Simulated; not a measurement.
A 5-atom cell of Na₂HgO₂ started from a crystallographic database was relaxed with 4 functionals in a plane-wave code, cell and atoms free, the symmetry of the start kept (meshes: PBE 10×10×10, r2SCAN 10×10×10, PBEsol 10×10×10, LDA 10×10×10). Calculated for a static, non-magnetic cell.

The r2SCAN result:
```
CELL_PARAMETERS angstrom
-1.69420 1.69420 6.64834
1.69420 -1.69420 6.64834
1.69420 1.69420 -6.64834
ATOMIC_POSITIONS crystal
Na 0.32286 0.32286 0.00000
Na 0.67714 0.67714 0.00000
Hg 0.00000 0.00000 0.00000
O 0.14867 0.14867 0.00000
O 0.85133 0.85133 0.00000
```

The symmetry is I4/mmm (No. 139, tetragonal); conventional cell a = 3.388 Å, c = 13.297 Å, 15.27 Å³ an atom. Na has 5 O at 2.32–2.43 Å; Hg has 2 O at 1.98 Å; O has 1 Hg at 1.98 Å and 5 Na at 2.32–2.43 Å.

Problem. What lattice does LDA give?

Solution. a = 3.310 Å, c = 13.100 Å; the volume differs by -6.0 % from r2SCAN's. Na is surrounded by 5 O at 2.27–2.37 Å; Hg is surrounded by 2 O at 1.95 Å; O is surrounded by 1 Hg at 1.95 Å and 5 Na at 2.27–2.37 Å.

Problem. How does the cell change with PBEsol?

Solution. a = 3.399 Å, c = 13.276 Å; the volume differs by +0.5 % from r2SCAN's. Na is surrounded by 5 O at 2.33–2.43 Å; Hg is surrounded by 2 O at 1.97 Å; O is surrounded by 1 Hg at 1.97 Å and 5 Na at 2.33–2.43 Å.

Problem. Held at the r2SCAN cell, what mean stress do LDA and PBE find, and does its sign point to their own minimum?

Solution. Yes. LDA -3.66 GPa, and its relaxed volume is -6.0 % from r2SCAN's; PBE +3.03 GPa, and its relaxed volume is +5.9 % from r2SCAN's. Compression counts positive, so a positive stress asks for a larger cell.
